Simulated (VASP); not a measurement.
Wanted: the native input for a VASP 6.6.1 run.

```yaml
Task: single point
Functional: PBE
Dispersion: D3(BJ)
Potentials_or_basis: VASP PAW PBE potentials, release 64 (H, Br)
Cutoff: 520 eV
k_mesh: 6 × 6 × 4
Occupations: gaussian, width 0.05 eV
Spin: no spin polarisation
Dipole_correction: no
Further_INCAR_settings: ALGO = Normal; EDIFF = 1e-07; NBANDS = 16
```

The structure of HBr lies in POSCAR:

```
HBr
1.0
    3.0600000000     -2.7200000000      0.0000000000
    3.0600000000      2.7200000000      0.0000000000
    0.0000000000      0.0000000000      5.6140000000
H Br
2 2
Direct
    0.9250000000      0.0750000000      0.8210000000
    0.0750000000      0.9250000000      0.3210000000
    0.8051470588      0.1948529412     -0.1068756680
    0.2500000000      0.7500000000      0.5000000000
```

The cell isn't the ideal one: atom 3 (Br) moved by (-0.300, -0.600) A along y and z.

The input as run:

INCAR

```
PREC = Accurate
ENCUT = 520
EDIFF = 1E-7
ISMEAR = 0
SIGMA = 0.05
LREAL = F
LASPH = T
NELM = 100
ALGO = Normal
ISIF = 2
LWAVE = F
LCHARG = F
GGA = PE
IVDW = 12
NBANDS = 16
```

KPOINTS

```
Automatic mesh
0
Gamma
  6 6 4
```

Potentials or basis: VASP PAW PBE potentials, release 64 (H, Br).

Run with:

```bash
$ cat potpaw_PBE.64/H/POTCAR potpaw_PBE.64/Br/POTCAR > POTCAR
$ mpirun -np 1 vasp_std > vasp.out
```

Results of the run:

| Property | Result |
| --- | --- |
| Pressure | 47.3 GPa |
| Largest force | 103.515 eV/Å |
| Band gap on the k mesh | 4.98 eV, direct |
| Dispersion energy per atom | -0.105 eV |

Caveat: the pressure on the cell as given is tens of GPa; forces of over 1 eV/Å show positions far from the minimum, so gaps and moduli don't describe the material at rest.

It took 30 s on 1 thread of Intel(R) Xeon(R) 6975P-C (Granite Rapids), with other jobs on the host, peak memory 0.22 GiB.
